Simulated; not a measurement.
# MoP2: a hydrostatic pressure series

The task here is to estimate one member of a computed series from the others.

Program: an electronic-structure code. Level of theory: DFT PBE, scalar-relativistic, plane waves, PAW. These are calculated values, not measurements.

1 further run of the same task is left out (set aside as unsound or not needed).

## Starting point

It takes space group Cmc2_1 (No. 36, orthorhombic). The conventional cell has a = 3.161 Å, b = 11.225 Å, c = 5.007 Å, α = 90.00°, β = 90.00°, γ = 90.00°. Around Mo (site symmetry m) lie 7 P at 2.49 to 2.50 Å. Around P (site symmetry m) lie 1 P at 2.17 Å and 4 Mo at 2.49 Å. Around P (site symmetry m) lie 1 P at 2.17 Å and 3 Mo at 2.50 Å.

As a file:

```
CELL_PARAMETERS angstrom
1.58074 -5.61238 0.00000
1.58074 5.61238 0.00000
0.00000 0.00000 5.00745
ATOMIC_POSITIONS crystal
Mo 0.90667 0.09333 0.49838
Mo 0.09333 0.90667 0.99838
P 0.56940 0.43060 0.38001
P 0.43060 0.56940 0.88001
P 0.29814 0.70186 0.19661
P 0.70186 0.29814 0.69661
```

It goes back to an entry of the Materials Project, which need not be the stable form.

It is the result of an earlier relaxation at this level (volume 14.81 Å³/atom; gap on the mesh: none (metal)).

The first run:

Contents of input.yaml:

```yaml
crystal:
  lattice:
    - [1.5957286466, -5.6655846629, 0.0]
    - [1.5957286466, 5.6655846629, 0.0]
    - [0.0, 0.0, 5.0549139704]
  atoms:
    - { symbol: Mo, position: [0.9066659492, 0.0933340508, 0.4983799543] }
    - { symbol: Mo, position: [0.0933340508, 0.9066659492, 0.9983799543] }
    - { symbol: P, position: [0.5694043856, 0.4305956144, 0.3800141998] }
    - { symbol: P, position: [0.4305956144, 0.5694043856, 0.8800141998] }
    - { symbol: P, position: [0.2981364861, 0.7018635139, 0.1966068559] }
    - { symbol: P, position: [0.7018635139, 0.2981364861, 0.6966068559] }
basis:
  ecutwfc: 420
kpoints:
  mp_grid: { grid: [12, 12, 8] }
hamiltonian:
  xc: pbe
scf:
  occupations: { method: gaussian, width: 0.1 }
output:
  forces: true
  stress: true
  eigenvalues: true
relax:
  adjacent_minimum: "off"
  f_tol: 0.008
  max_steps: 50
  cell: { stress_tol: 0.08, p_target: -3.0 }
```

Command:

```sh
> dft run input.yaml --threads 1 --pin off --max-ram 2560MiB --backend cpu --events-out ev --progress --plain --runs-dir out
```

Steps of the session up to this table: -3 GPa; Relaxing at 3 GPa; Relaxing at 8 GPa.

One of the session's tables, all rows but one given; the rest of the session is left out.

Lengths are those of the vectors of the cell that was run:

```
P (GPa)  V (Å³/atom)  a (Å)  b (Å)  c (Å)  ΔH (eV/atom)
     -3        15.08  5.859  5.859  5.041        -0.280
      0        14.81  5.831  5.831  5.007         0.000
      3            ?      ?      ?      ?             ?
      8        14.19  5.768  5.768  4.928         0.724
```

Estimate the missing values for P (GPa) = 3.

Worked estimate for «V (Å³/atom)». A straight line through the neighbours (0, 14.81) and (8, 14.19) gives 14.81 + (14.19 − 14.81) × (3 − 0) / (8 − 0) = 14.58; a parabola fitted to 3 rows on both sides gives 14.56.

The run gave: V (Å³/atom): 14.56; a (Å): 5.805; b (Å): 5.805; c (Å): 4.976; ΔH (eV/atom): 0.275. In «V (Å³/atom)» the line misses by +0.02 and the parabola by 0.00.

ΔH is E + PV over the energy at zero pressure; a, b and c are the vectors of the computed cell. 

Run times: 3 of the runs behind this (inputs of 6 atoms) took 5 to 5.8 min of wall time each, on one thread of Intel Xeon Platinum 8259CL (Skylake/Cascade Lake). The hosts were shared with other jobs. The program was a development build.
